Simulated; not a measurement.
**Ti$_{3}$O: a vibration from a frozen displacement**

Method: DFT PBEsol, scalar-relativistic, plane waves, PAW. Cutoff 420 eV, Γ-centred 12×12×8 k-points, Gaussian smearing of 0.15 eV. No spin polarisation. Energies are free energies at this smearing, counted from the undisturbed cell; pressure is positive in compression.

The undisturbed cell (relaxed at this level; it needn't be the usual structure):

```xyz
8
Lattice="5.0655 0.0000 0.0000 -2.5327 4.3868 0.0000 0.0000 0.0000 4.8458" Properties=species:S:1:pos:R:3 pbc="T T T"
Ti   -1.6990    2.9428    3.6344
Ti   -0.8337    1.4441    1.2115
Ti    3.3980    0.0000    3.6344
Ti    1.6990    2.9428    1.2115
Ti    0.8337    1.4441    3.6344
Ti    1.6675    0.0000    1.2115
O     0.0000    0.0000    2.4229
O     0.0000    0.0000    0.0000
```

Atom 1 (Ti) is moved by x along the Cartesian unit vector (0.577, 0.577, 0.577); the cell and all other atoms stay fixed. The cell's volume is 107.68 Å³; the moved atoms weigh 47.867 u together and the others 271.333 u.

```csv
x (Å),ΔE (meV/cell),total force on the moved atoms along the move (eV/Å),pressure (GPa)
-0.1000,36.95,0.7272,-0.0449
-0.0333,4.15,0.2498,-0.0241
0.0000,0.00,-0.0018,0.0356
0.0667,17.44,-0.5250,0.2565
```

What frequency belongs to this motion?

The force constant is k = −dF/dx = 7.652 eV/Å², from the parabola through x = -0.0333, 0 and 0.0667. In every cell the moved atoms swing against the rest, so the mass is μ = m₁m₂/(m₁ + m₂) = 40.689 u, and ν̃ = 521.5 cm⁻¹ × √(|k|/μ) = 226 cm⁻¹. The pattern needn't be a normal mode: ν̃² is then a weighted mean of the squared nonzero frequencies at the zone centre of this cell, so it lies between the lowest and the highest of them.

How far does the harmonic law reach?

At x = -0.100 Å, kx²/2 = 38.26 meV against the computed 36.95 meV (-3.4 %): the well is still close to harmonic there.

No gap shows at this level, though a semilocal functional can close a small gap that the real compound has; without a gap these slopes depend on the k mesh and the smearing.

Cost: 4 runs of about 12 core-minutes in all, on AMD EPYC 7R43 (Zen 3) (shared hosts).